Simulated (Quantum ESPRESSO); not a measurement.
SnAs under changes of volume

One of the cells (22.918 Å³/atom); the others are scaled copies at fixed shape and fractional positions:

```
CELL_PARAMETERS angstrom
0.00000 2.84050 2.84050
2.84050 0.00000 2.84050
2.84050 2.84050 0.00000
ATOMIC_POSITIONS crystal
Sn 0.00000 0.00000 0.00000
As 0.50000 0.50000 0.50000
```

```yaml
Program: Quantum ESPRESSO 7.5
Functional: rev-vdW-DF2
Potentials_or_basis: PseudoDojo 0.4.1 SR PBE standard
Cutoff: 1143 eV
Density_cutoff: 4572 eV
k_mesh: 8 × 8 × 8
Occupations: fermi-dirac, width 0.05 eV
Spin: no spin polarisation
```

```csv
volume (Å³/atom),energy over the lowest point (meV/atom),pressure (GPa)
21.543,72.28,9.7
22.002,47.77,7.6
22.460,28.91,5.7
22.918,15.10,4.0
23.377,?,?
23.835,1.04,1.0
24.294,0.00,-0.3
```

Question: What does the run at 23.377 Å³/atom give?

Answer: Energy over the lowest point 5.94 meV/atom; pressure 2.4 GPa.

Worked out: A Birch-Murnaghan fit of order 3 (a polynomial in V^(-2/3)) to the other rows has its minimum at 24.19 Å³/atom with B0 = V·E''(V) = 67 GPa and B' = 3.7. It gives 5.94 meV/atom at 23.377 Å³/atom, against the run's 5.94, and -dE/dV = 2.4 GPa, against 2.4.

Energies are extrapolated to zero smearing.

Caveats: the potentials were made for another functional, which shifts forces and pressure.

Timing: 7 timed runs behind this (rev-vdW-DF2 single point; inputs of 2 atoms) needed 99 s to 1.7 min of wall time each (median 1.7 min), on one thread of Intel Xeon Platinum 8488C (Sapphire Rapids). Launch command: `OMP_NUM_THREADS=1 pw.x -in pw.in > pw.out`. The hosts were shared with other jobs, which can slow a run.
